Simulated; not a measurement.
# YNiC2: the effect of functional

YNiC2:

```
CELL_PARAMETERS angstrom
3.61052 0.00000 0.00000
0.00000 2.24280 2.99123
0.00000 -2.24280 2.99123
ATOMIC_POSITIONS crystal
Y 0.00000 0.00314 0.00314
Ni 0.50000 0.61343 0.61343
C 0.50000 0.15059 0.45584
C 0.50000 0.45584 0.15059
```

The cell is a database's computed one.

Alike in all runs:

| Property | Result |
| --- | --- |
| Program | unnamed code |
| Task | band structure |
| Potentials or basis | all-electron LAPW, scalar-relativistic |
| Basis error allowed | 0.002 eV/atom |
| k mesh | 7 × 8 × 8 |
| Occupations | fermi-dirac, width 0.05 eV |
| Spin | collinear spin, ferromagnetic start |
| Starting moments | [0.0, 1.0, 0.0, 0.0] μB |

| functional | cutoff | pressure (GPa) | largest force (eV/Å) |
| --- | --- | --- | --- |
| PBEsol | 517 eV (chosen from the basis error) | -3.6 | 0.18 |
| LDA | 521 eV (chosen from the basis error) | ? | ? |
| r2SCAN | 516 eV (chosen from the basis error) | -0.3 | 0.11 |

**Question.** What does the run with functional LDA give?

**Answer.** Pressure -8.3 GPa; largest force 0.10 eV/Å.

Caveats: the starting moments weren't kept.

Wall-clock times with 4 atoms in the input: PBEsol band structure, 2 min; LDA band structure, 2 min; r2SCAN band structure, 2.8 min. They ran on 4 threads of Arm Neoverse V1. The times give a sense of scale, and aren't a controlled comparison. The hosts were shared with other jobs. The program was a development build.
